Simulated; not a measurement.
## SbI3Cl8: reading a single point

```xyz
12
Lattice="6.9992 0.0000 0.0000 1.0282 6.9465 0.0000 0.9600 0.0791 7.6309" Properties=species:S:1:pos:R:3 pbc="T T T"
Cl    4.6315    1.7619    6.9966
Cl    4.3560    5.2636    0.6344
Cl    6.5408    1.5878    3.7630
Cl    2.4467    5.4378    3.8680
Cl    6.1782    4.9226    3.3092
Cl    2.8092    2.1029    4.3217
Sb    0.9941    3.5128    3.8155
I     0.0000    0.0000    0.0000
I     4.9925    1.6340    1.2936
I     3.9950    5.3915    6.3373
Cl    1.4374    3.2561    1.5347
Cl    7.5501    3.7694    6.0962
```

The numbers come from plane-wave PAW DFT: PBEsol, no spin polarisation, 420 eV, 3×3×3 (shifted by 0.5, 0, 0.5 steps) k points, fermi-dirac occupations (width 0.1 eV). Nothing was relaxed.

(1) Where is the largest force?

(2) Metal or insulator? Give the gap.

(3) What is the formation energy?

(4) Is the cell too large or too small?

Origin: a database entry at a rescaled volume. Caveats: an odd or shifted mesh can miss the band edges, so this level's true gap may be smaller; no spin-orbit coupling, which can shift this gap by tenths of an eV.

## Answers

(1) The largest is on Cl3 (and as large on other atoms): 0.55 eV/Å, components (-0.38, -0.34, -0.21). It makes 156° with the line to a nearest neighbour, Sb7 at 2.41 Å, pointing away from it.

(2) The gap on the k mesh is 1.34 eV; the mesh may miss the band edges, so the true gap of this level can be smaller.

(3) -0.47 eV an atom against the elements' usual phases (free molecules for gases, crystals otherwise, with no correction for O₂ or N₂), so it is bound against them; other compounds may still compete. Relaxing would lower it.

(4) The pressure is 1.1 GPa (compression positive), so with the atoms held at these fractions the cell would first expand.

The run behind this (12 atoms in its input) took 35 s (wall time) on one thread (processor not recorded). The command was `dft run input.yaml --threads 1 --pin off --max-ram 2560MiB --backend cpu --events-out ev --progress --plain --runs-dir out`. The program was a development build.
